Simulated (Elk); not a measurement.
Level of theory: Elk 11.2.3 with local patches, DFT, PBE, all-electron APW+lo, Dirac cores, scalar-relativistic bands.

Fixed geometries (conventional cell, sites, source; prototypes and MP cells may be hypothetical) and settings:

LuBi: Fm-3m, a = 6.20 Å, b = 6.20 Å, c = 6.20 Å, α = 90.00°, β = 90.00°, γ = 90.00°; Lu 4b (0.500 0.000 0.000), Bi 4a (0.000 0.000 0.000); MP-relaxed cell mp-568059; 8×8×8 k mesh, smearing 0.027 eV, no spin
BiTe: Fm-3m, a = 6.47 Å, b = 6.47 Å, c = 6.47 Å, α = 90.00°, β = 90.00°, γ = 90.00°; Bi 4a (0.000 0.000 0.000), Te 4b (0.500 0.000 0.000); COD 9008604, reported; 9×9×9 k mesh, smearing 0.082 eV, no spin
YbBi2ClO4: P4/mmm, a = 3.83 Å, b = 3.83 Å, c = 8.86 Å, α = 90.00°, β = 90.00°, γ = 90.00°; Yb 1a (0.000 0.000 0.000), Bi 2h (0.500 0.500 0.719), Cl 1b (0.000 0.000 0.500), O 4i (0.500 0.000 0.847); COD 1526506, reported; 7×7×3 k mesh, smearing 0.054 eV, no spin
ScBi: Fm-3m, a = 6.02 Å, b = 6.02 Å, c = 6.02 Å, α = 90.00°, β = 90.00°, γ = 90.00°; Sc 4b (0.500 0.000 0.000), Bi 4a (0.000 0.000 0.000); MP-relaxed cell mp-570632; 10×10×10 k mesh, smearing 0.027 eV, no spin
LaBi: Fm-3m, a = 6.66 Å, b = 6.66 Å, c = 6.66 Å, α = 90.00°, β = 90.00°, γ = 90.00°; La 4b (0.500 0.000 0.000), Bi 4a (0.000 0.000 0.000); MP-relaxed cell mp-22926; 8×8×8 k mesh, smearing 0.054 eV, no spin
BiSe: Fm-3m, a = 5.99 Å, b = 5.99 Å, c = 5.99 Å, α = 90.00°, β = 90.00°, γ = 90.00°; Bi 4a (0.000 0.000 0.000), Se 4b (0.500 0.000 0.000); COD 9008603, reported; 7×7×7 k mesh, smearing 0.027 eV, no spin

Semilocal functionals without a Hubbard term describe localised f shells poorly; where the shell is localised, the real material differs.

No spin–orbit coupling, which matters for the heavy atoms here.

The table gives the Bi 4s Kohn–Sham level below the Fermi level.

| compound | level | sphere charge |
| --- | --- | --- |
| LuBi (Fm-3m) | 895.13 eV | 81.31 e in 2.71 bohr |
| BiTe (Fm-3m) | 896.23 eV | 81.08 e in 2.80 bohr |
| YbBi2ClO4 (P4/mmm) | 895.27 eV | 80.41 e in 2.53 bohr |
| ScBi (Fm-3m) | 895.25 eV | 81.54 e in 2.80 bohr |
| LaBi (Fm-3m) | 894.67 eV | 81.49 e in 2.80 bohr |
| BiSe (Fm-3m) | 896.53 eV | 81.12 e in 2.80 bohr |

Run times: 6 timed runs behind this (inputs of 2 to 8 atoms) took 34 s to 12 min of wall time each (median 79 s), on 1 to 2 threads of Arm Neoverse N1 (where recorded). Some hosts were shared with other jobs, which can slow a run.
